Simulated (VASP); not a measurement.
# KCl (Fm-3m) in VASP: a series of runs

The runs below take KCl through single point, with PBE.

Everything below comes from runs of VASP 6.6.1. Logs are shortened: lines on timing, memory, paths and dates and some standing lists are left out, and cuts for length are marked.

**Experimental background.**

From a printed reference work, monograph, for a bulk crystal of KCl: band gap 8.68 eV.

How close the calculation comes is told below.

## Step 1: The cell of the first run

Symmetry: Fm-3m, No. 225, cubic system. Conventional cell: a = 6.385 Å, b = 6.385 Å, c = 6.385 Å, α = 90.00°, β = 90.00°, γ = 90.00°. K (site symmetry m-3m) has 6 Cl at 3.19 Å within 4.2 Å. Within 4.2 Å of Cl (site symmetry m-3m) lie 6 K at 3.19 Å.

## Step 2: Single point, PBE

File INCAR:

```
PREC = Accurate
ENCUT = 500
EDIFF = 1E-6
ISMEAR = 0
SIGMA = 0.02
LREAL = False
LASPH = True
NELM = 120
ALGO = Normal
ISIF = 2
LWAVE = False
LCHARG = False
GGA = PE
NBANDS = 15
GGA_COMPAT = False
```

File KPOINTS:

```
regular mesh
0
Gamma
  6 6 6
```

File POSCAR:

```
KCl
1.0
    0.0000000000      3.1923129451      3.1923129451
    3.1923129451      0.0000000000      3.1923129451
    3.1923129451      3.1923129451      0.0000000000
K Cl
1 1
Direct
    0.0000000000      0.0000000000      0.0000000000
    0.5000000000      0.5000000000      0.5000000000
```

Potentials or basis: VASP PAW PBE potentials, release 64 (K_sv, Cl).

The run is started by

```bash
$ cat potpaw_PBE.64/K_sv/POTCAR potpaw_PBE.64/Cl/POTCAR > POTCAR
$ mpirun -np 1 vasp_std > vasp.out
```

OUTCAR:

```text
PREC = Accurate
   ENCUT = 500
   EDIFF = 1E-6
   ISMEAR = 0
   LREAL = False
   LASPH = True
   NELM = 120
   ISIF = 2
   GGA = PE

 ion  position               nearest neighbor table
   1  0.000  0.000  0.000-   2 3.19   2 3.19   2 3.19   2 3.19   2 3.19   2 3.19
   2  0.500  0.500  0.500-   1 3.19   1 3.19   1 3.19   1 3.19   1 3.19   1 3.19

  LATTYP: Found a face centered cubic cell.
 ALAT       =     6.3846258902

  Lattice vectors:

 A1 = (   0.0000000000,   3.1923129451,   3.1923129451)
 A2 = (   3.1923129451,   0.0000000000,   3.1923129451)
 A3 = (   3.1923129451,   3.1923129451,   0.0000000000)

Analysis of symmetry for initial positions (statically):
=====================================================================
 Subroutine PRICEL returns:
 Original cell was already a primitive cell.

 Routine SETGRP: Setting up the symmetry group for a
 face centered cubic supercell.

 Subroutine GETGRP returns: Found 48 space group operations
 (whereof 48 operations were pure point group operations)
 out of a pool of 48 trial point group operations.

The static configuration has the point symmetry O_h .

Analysis of symmetry for dynamics (positions and initial velocities):
=====================================================================
 Subroutine PRICEL returns:
 Original cell was already a primitive cell.

 Routine SETGRP: Setting up the symmetry group for a
 face centered cubic supercell.

 Subroutine GETGRP returns: Found 48 space group operations
 (whereof 48 operations were pure point group operations)
 out of a pool of 48 trial point group operations.

The dynamic configuration has the point symmetry O_h .

 Subroutine INISYM returns: Found 48 space group operations
 (whereof 48 operations are pure point group operations),
 and found     1 'primitive' translations

----------------------------------------------------------------------------------------

                                     Primitive cell

  volume of cell :      65.0648

  direct lattice vectors                    reciprocal lattice vectors
     0.000000000  3.192312945  3.192312945    -0.156626248  0.156626248  0.156626248
     3.192312945  0.000000000  3.192312945     0.156626248 -0.156626248  0.156626248
     3.192312945  3.192312945  0.000000000     0.156626248  0.156626248 -0.156626248

  length of vectors
     4.514612262  4.514612262  4.514612262     0.271284620  0.271284620  0.271284620

  position of ions in fractional coordinates (direct lattice)
     0.000000000  0.000000000  0.000000000
     0.500000000  0.500000000  0.500000000

  ion indices of the primitive-cell ions
   primitive index   ion index
                 1           1
                 2           2

----------------------------------------------------------------------------------------

 KPOINTS: regular mesh

Automatic generation of k-mesh.
 Grid dimensions read from file:
 generate k-points for:    6    6    6

 Generating k-lattice:

  Cartesian coordinates                     Fractional coordinates (reciprocal lattice)
    -0.026104375  0.026104375  0.026104375     0.166666667  0.000000000  0.000000000
     0.026104375 -0.026104375  0.026104375     0.000000000  0.166666667  0.000000000
     0.026104375  0.026104375 -0.026104375     0.000000000  0.000000000  0.166666667

  Length of vectors
     0.045214103  0.045214103  0.045214103

  Shift w.r.t. Gamma in fractional coordinates (k-lattice)
     0.000000000  0.000000000  0.000000000

 Subroutine IBZKPT returns following result:
 ===========================================

 Found     16 irreducible k-points:

 Following reciprocal coordinates:
            Coordinates               Weight
  0.000000  0.000000  0.000000      1.000000
  0.166667  0.000000  0.000000      8.000000
  0.333333  0.000000  0.000000      8.000000
  0.500000  0.000000  0.000000      4.000000
  0.166667  0.166667  0.000000      6.000000
  0.333333  0.166667  0.000000     24.000000
[... 8 lines left out ...]
 -0.333333  0.333333  0.166667     24.000000
 -0.333333  0.500000  0.166667     12.000000
   k-points           NKPTS =     16   k-points in BZ     NKDIM =     16   number of bands    NBANDS=     15
   number of dos      NEDOS =    301   number of ions     NIONS =      2
   total plane-waves  NPLWV =  46656
   dimension x,y,z NGX =    36 NGY =   36 NGZ =   36
   dimension x,y,z NGXF=    72 NGYF=   72 NGZF=   72
   ions per type =               1   1
   NGX,Y,Z   is equivalent  to a cutoff of  13.26, 13.26, 13.26 a.u.
   NGXF,Y,Z  is equivalent  to a cutoff of  26.51, 26.51, 26.51 a.u.
 SYSTEM =  unknown system
   PREC   = accura    normal or accurate (medium, high low for compatibility)
   ISTART =      0    job   : 0-new  1-cont  2-samecut
   ICHARG =      2    charge: 1-file 2-atom 10-const
   ISPIN  =      1    spin polarized calculation?
   LNONCOLLINEAR =      F non collinear calculations
   LSORBIT =      F    spin-orbit coupling
   LASPH  =      T    aspherical Exc in radial PAW
   ENCUT  =  500.0 eV  36.75 Ry    6.06 a.u.   8.23  8.23  8.23*2*pi/ulx,y,z
   NELM   =    120;   NELMIN=  2; NELMDL= -5     # of ELM steps
   EDIFF  = 0.1E-05   stopping-criterion for ELM
   LREAL  =      F    real-space projection
   EDIFFG = 0.1E-04   stopping-criterion for IOM
   NSW    =      0    number of steps for IOM
   IBRION =     -1    ionic relax: 0-MD 1-quasi-New 2-CG
   NFREE  =      0    steps in history (QN), initial steepest desc. (CG)
   ISIF   =      2    stress and relaxation
   ISYM   =      2    0-nonsym 1-usesym 2-fastsym
   POTIM  = 0.5000    time-step for ionic-motion
   TEBEG  =    0.0;   TEEND  =   0.0 temperature during run
   PSTRESS=    0.0 pullay stress
   NELECT =      16.0000    total number of electrons
   NUPDOWN=      -1.0000    fix difference up-down
   EMIN   =  10.00;   EMAX   =-10.00  energy-range for DOS
   EFERMI =   0.00;   METHOD = LEGACY
   ISMEAR =     0;   SIGMA  =   0.02  broadening in eV -4-tet -1-fermi 0-gaus
   EFERMI_NEDOS =   21; number of points for ismear=-14 and -15
   IALGO  =     38    algorithm
   IMIX   =      4    mixing-type and parameters
     AMIX     =   0.40;   BMIX     =  1.00
     AMIX_MAG =   1.60;   BMIX_MAG =  1.00
  volume/ion in A,a.u.               =      32.53       219.54
  Fermi-wavevector in a.u.,A,eV,Ry     =   1.025650  1.938198 14.312769  1.051959
  Thomas-Fermi vector in A             =   2.159502
   LORBIT       =      0    0 simple, 1 ext, 2 COOP (PROOUT), +10 PAW based schemes
   GGA     = PE    functional components
   LHFCALC =     F    Hartree Fock is set to
   AEXX    =    0.0000 exact exchange contribution
   IVDW    =     0    specifies the selected vdW correction
   LEPSILON=     F    determine dielectric tensor
   LRPA    =     F    only Hartree local field effects (RPA)
 non-spin polarized calculation
 Gauss-broadening in eV      SIGMA  =   0.02
  energy-cutoff  :      500.00
  volume of cell :       65.06
 maximum number of plane-waves:      1676
 NGX is ok and might be reduce to    36
   NGX = 17   NGY = 17   NGZ = 17

 number of electron      15.9999998 magnetization

 Free energy of the ion-electron system (eV)
  ---------------------------------------------------
  ext. energy  EPLUGINS =         0.00000000
  ---------------------------------------------------
  free energy    TOTEN  =        -6.81082852 eV

  energy without entropy =       -6.81082852  energy(sigma->0) =       -6.81082852

 E-fermi :  -1.8254     XC(G=0):  -7.3636

 val. band max:       -2.0088301268   @ k =   0.0000   0.0000   0.0000
 cond. band min:       3.0313190034   @ k =   0.0000   0.0000   0.0000
 fundamental gap:      5.0401491302
 Fermi energy:        -1.8253584848

 k-point     1 :       0.0000    0.0000    0.0000
  band No.  band energies     occupation
      1     -29.3153      2.00000
      2     -14.0799      2.00000
      3     -12.7749      2.00000
      4     -12.7749      2.00000
      5     -12.7749      2.00000
      6      -2.0088      2.00000
      7      -2.0088      2.00000
      8      -2.0088      2.00000
      9       3.0313      0.00000
     10       6.3437      0.00000
     11       6.3437      0.00000
     12       6.3437      0.00000
     13       7.1967      0.00000
     14       7.1967      0.00000
     15      10.8150      0.00000

 k-point     2 :       0.1667    0.0000    0.0000
  band No.  band energies     occupation
      1     -29.3132      2.00000
      2     -14.1273      2.00000
      3     -12.7770      2.00000
      4     -12.7770      2.00000
      5     -12.7157      2.00000
      6      -2.3005      2.00000
      7      -2.0855      2.00000
      8      -2.0855      2.00000
      9       3.6419      0.00000
     10       6.1642      0.00000
     11       6.6728      0.00000
     12       6.6728      0.00000
     13       7.5425      0.00000
     14       7.5425      0.00000
     15      11.6654      0.00000

 k-point     3 :       0.3333    0.0000    0.0000
  band No.  band energies     occupation
      1     -29.3089      2.00000
      2     -14.2121      2.00000
      3     -12.7812      2.00000
      4     -12.7812      2.00000
      5     -12.6069      2.00000
      6      -2.7818      2.00000
      7      -2.2310      2.00000
      8      -2.2310      2.00000
      9       4.8643      0.00000
     10       6.1631      0.00000
     11       7.5634      0.00000
     12       7.5634      0.00000
     13       8.4207      0.00000
     14       8.4207      0.00000
     15      10.5546      0.00000
[... 199 lines left out ...]
 k-point    15 :      -0.3333    0.3333    0.1667
  band No.  band energies     occupation
      1     -29.3049      2.00000
      2     -14.1261      2.00000
      3     -12.8394      2.00000
      4     -12.8238      2.00000
      5     -12.6698      2.00000
      6      -2.6750      2.00000
      7      -2.4213      2.00000
      8      -2.3354      2.00000
      9       5.8567      0.00000
     10       6.0924      0.00000
     11       7.5389      0.00000
     12       7.8200      0.00000
     13       9.0242      0.00000
     14       9.5372      0.00000
     15       9.6915      0.00000

 k-point    16 :      -0.3333    0.5000    0.1667
  band No.  band energies     occupation
      1     -29.3043      2.00000
      2     -14.0574      2.00000
      3     -12.8758      2.00000
      4     -12.8398      2.00000
      5     -12.7245      2.00000
      6      -2.5536      2.00000
      7      -2.3995      2.00000
      8      -2.3497      2.00000
      9       5.2315      0.00000
     10       6.7835      0.00000
     11       6.8597      0.00000
     12       7.9770      0.00000
     13       8.7915      0.00000
     14       9.5235      0.00000
     15      10.0418      0.00000

------------------------ aborting loop because EDIFF is reached ----------------------------------------

  FORCE on cell =-STRESS in cart. coord.  units (eV):
  Direction    XX          YY          ZZ          XY          YZ          ZX
  --------------------------------------------------------------------------------------
  -------------------------------------------------------------------------------------
  Total       -0.0056108     -0.0056108     -0.0056108      0.0000000      0.0000000     -0.0000000
  in kB       -0.1381611     -0.1381611     -0.1381611      0.0000000      0.0000000     -0.0000000
  external PRESSURE =      -0.1381611 kB  Pullay stress =       0.0000000 kB

 VOLUME and BASIS-vectors are now :
 -----------------------------------------------------------------------------
  energy-cutoff  :      500.00
  volume of cell :       65.06
      direct lattice vectors                 reciprocal lattice vectors
     0.000000000  3.192312945  3.192312945    -0.156626248  0.156626248  0.156626248
     3.192312945  0.000000000  3.192312945     0.156626248 -0.156626248  0.156626248
     3.192312945  3.192312945  0.000000000     0.156626248  0.156626248 -0.156626248

 POSITION                                       TOTAL-FORCE (eV/Angst)
 -----------------------------------------------------------------------------------
      0.00000      0.00000      0.00000         0.000000      0.000000      0.000000
      3.19231      3.19231      3.19231        -0.000000     -0.000000     -0.000000
 -----------------------------------------------------------------------------------
    total drift:                                0.000000      0.000000      0.000000

  FREE ENERGIE OF THE ION-ELECTRON SYSTEM (eV)
  ---------------------------------------------------
  free  energy   TOTEN  =        -6.8108285186 eV

  energy  without entropy=       -6.8108285186  energy(sigma->0) =       -6.81082852
```

Run time: 16 s. Hardware: 1 thread of Intel Xeon Platinum 8488C (Sapphire Rapids), shared host; peak memory 0.2 GiB.

What came out:

| Item | Value |
| --- | --- |
| Free energy | -6.8108 eV |
| Pressure | 0.0 GPa |
| Band gap on the k mesh | 5.04 eV, direct |

## Step 3: Single point, PBE

File INCAR:

```
SYSTEM = KCl
  PREC = Accurate
  ENCUT = 500
  EDIFF = 1E-6
  ISMEAR = 0
  SIGMA = 0.02
  LREAL = .FALSE.
  LASPH = .TRUE.
  NELM = 120
  ALGO = Normal
  ISIF = 2
  LWAVE = .FALSE.
  LCHARG = .FALSE.
  GGA = PE
  NBANDS = 15
  GGA_COMPAT = .FALSE.
```

File KPOINTS:

```
Automatic mesh
0
G
  6 6 6
  0 0 0
```

POSCAR is that of step 2.

Potentials or basis: VASP PAW PBE potentials, release 64 (K_sv, Cl).

The run is started by

```bash
$ cat potpaw_PBE.64/K_sv/POTCAR potpaw_PBE.64/Cl/POTCAR > POTCAR
$ mpirun -np 1 vasp_std > vasp.out
```

Run time: 17 s. Hardware: 1 thread of Intel Xeon Platinum 8488C (Sapphire Rapids), shared host; peak memory 0.2 GiB.

It converged, with:

- Free energy: -6.8108 eV
- Pressure: 0.0 GPa
- Band gap on the k mesh: 5.04 eV, direct

Levels at points of the mesh, in eV from the valence-band top:
| k point | band 6 | band 7 | band 8 | band 9 | band 10 | band 11 |
| --- | --- | --- | --- | --- | --- | --- |
| (0.00, 0.00, 0.00) | 0.00 | 0.00 | 0.00 | 5.04 | 8.35 | 8.35 |
| (0.50, 0.00, 0.00) | -0.98 | -0.29 | -0.29 | 7.46 | 8.43 | 10.38 |
| (0.50, 0.50, 0.00) | -0.63 | -0.21 | -0.21 | 6.56 | 8.15 | 9.82 |

## Step 4: Single point, PBE

This run uses another cell than the first one, of 35.76 Å³/atom, 1.099 times its volume.

File INCAR:

```
  ALGO = Normal
  EDIFF = 1E-6
  ENCUT = 500
  GGA = PE
  GGA_COMPAT = F
  ISIF = 2
  ISMEAR = 0
  LASPH = T
  LCHARG = F
  LREAL = F
  LWAVE = F
  NBANDS = 15
  NELM = 120
  PREC = Accurate
  SIGMA = 0.1
```

File KPOINTS:

```
k-points
0
Gamma
  6 6 6
```

File POSCAR:

```
KCl
1.0
    0.0000000000      3.2944866229      3.2944866229
    3.2944866229      0.0000000000      3.2944866229
    3.2944866229      3.2944866229      0.0000000000
K Cl
1 1
Direct
    0.0000000000      0.0000000000      0.0000000000
    0.5000000000      0.5000000000      0.5000000000
```

Potentials or basis: VASP PAW PBE potentials, release 64 (K_sv, Cl).

The run is started by

```bash
$ cat potpaw_PBE.64/K_sv/POTCAR potpaw_PBE.64/Cl/POTCAR > POTCAR
$ mpirun -np 1 vasp_std > vasp.out
```

OUTCAR:

```text
EDIFF = 1E-6
   ENCUT = 500
   GGA = PE
   ISIF = 2
   ISMEAR = 0
   LASPH = T
   LREAL = F
   NELM = 120
   PREC = Accurate

 ion  position               nearest neighbor table
   1  0.000  0.000  0.000-
   2  0.500  0.500  0.500-

  LATTYP: Found a face centered cubic cell.
 ALAT       =     6.5889732458

  Lattice vectors:

 A1 = (   0.0000000000,   3.2944866229,   3.2944866229)
 A2 = (   3.2944866229,   0.0000000000,   3.2944866229)
[... 461 lines left out ...]
     15       9.1921      0.00000

------------------------ aborting loop because EDIFF is reached ----------------------------------------

  FORCE on cell =-STRESS in cart. coord.  units (eV):
  Direction    XX          YY          ZZ          XY          YZ          ZX
  --------------------------------------------------------------------------------------
  -------------------------------------------------------------------------------------
  Total       -0.5566101     -0.5566101     -0.5566101      0.0000000      0.0000000      0.0000000
  in kB      -12.4700576    -12.4700576    -12.4700576      0.0000000      0.0000000      0.0000000
  external PRESSURE =     -12.4700576 kB  Pullay stress =       0.0000000 kB

 VOLUME and BASIS-vectors are now :
 -----------------------------------------------------------------------------
  energy-cutoff  :      500.00
  volume of cell :       71.51
      direct lattice vectors                 reciprocal lattice vectors
     0.000000000  3.294486623  3.294486623    -0.151768715  0.151768715  0.151768715
     3.294486623  0.000000000  3.294486623     0.151768715 -0.151768715  0.151768715
     3.294486623  3.294486623  0.000000000     0.151768715  0.151768715 -0.151768715

 POSITION                                       TOTAL-FORCE (eV/Angst)
 -----------------------------------------------------------------------------------
      0.00000      0.00000      0.00000        -0.000000     -0.000000     -0.000000
      3.29449      3.29449      3.29449         0.000000      0.000000      0.000000
 -----------------------------------------------------------------------------------
    total drift:                                0.000000      0.000000      0.000000

  FREE ENERGIE OF THE ION-ELECTRON SYSTEM (eV)
  ---------------------------------------------------
  free  energy   TOTEN  =        -6.7849738816 eV

  energy  without entropy=       -6.7849738816  energy(sigma->0) =       -6.78497388
```

OSZICAR:

```text
N       E                     dE             d eps       ncg     rms          rms(c)
DAV:   1     0.970433789008E+02    0.97043E+02   -0.66164E+03   480   0.900E+02
DAV:   2    -0.454952741251E+00   -0.97498E+02   -0.89213E+02   627   0.227E+02
DAV:   3    -0.686543223771E+01   -0.64105E+01   -0.63765E+01   655   0.509E+01
DAV:   4    -0.712205036648E+01   -0.25662E+00   -0.25657E+00   749   0.912E+00
DAV:   5    -0.712429282522E+01   -0.22425E-02   -0.22424E-02   683   0.941E-01    0.288E+00
DAV:   6    -0.679027530174E+01    0.33402E+00   -0.48217E-01   592   0.325E+00    0.230E+00
DAV:   7    -0.676996174833E+01    0.20314E-01   -0.11129E-01   655   0.177E+00    0.138E+00
DAV:   8    -0.678328474861E+01   -0.13323E-01   -0.18914E-02   628   0.984E-01    0.189E-01
DAV:   9    -0.678430392762E+01   -0.10192E-02   -0.14593E-03   613   0.238E-01    0.107E-01
DAV:  10    -0.678496465538E+01   -0.66073E-03   -0.69018E-04   515   0.169E-01    0.227E-02
DAV:  11    -0.678497004991E+01   -0.53945E-05   -0.34532E-05   694   0.310E-02    0.966E-03
DAV:  12    -0.678497307947E+01   -0.30296E-05   -0.36296E-06   543   0.129E-02    0.307E-03
DAV:  13    -0.678497388164E+01   -0.80217E-06   -0.10446E-06   506   0.585E-03
   1 F= -.67849739E+01 E0= -.67849739E+01  d E =-.301546E-15
```

It took 17 s on 1 thread of Intel Xeon Platinum 8488C (Sapphire Rapids), shared host; peak memory 0.2 GiB.

What came out:

```
Free energy            : -6.7850 eV
Pressure               : -1.2 GPa
Band gap on the k mesh : 4.74 eV, direct
```

Levels at points of the mesh, in eV from the valence-band top:
```tsv
k point	band 4	band 5	band 6	band 7	band 8	band 9	band 10	band 11	band 12	band 13
(0.00, 0.00, 0.00)	-11.01	-11.01	0.00	0.00	0.00	4.74	8.27	8.27	8.27	9.07
(0.50, 0.00, 0.00)	-11.02	-10.83	-0.84	-0.23	-0.23	7.18	8.03	10.05	10.05	10.90
(0.50, 0.50, 0.00)	-11.05	-11.05	-0.56	-0.19	-0.19	6.60	7.73	9.28	9.94	10.06
```

## Step 5: How close it comes

Step 3. Against the measured gap of KCl, 8.68 eV (a printed reference work, monograph), the calculated 5.04 eV is off by -3.64 eV. The value is that of PBE, without temperature or zero-point motion. Semilocal functionals fall short of measured gaps as a rule.
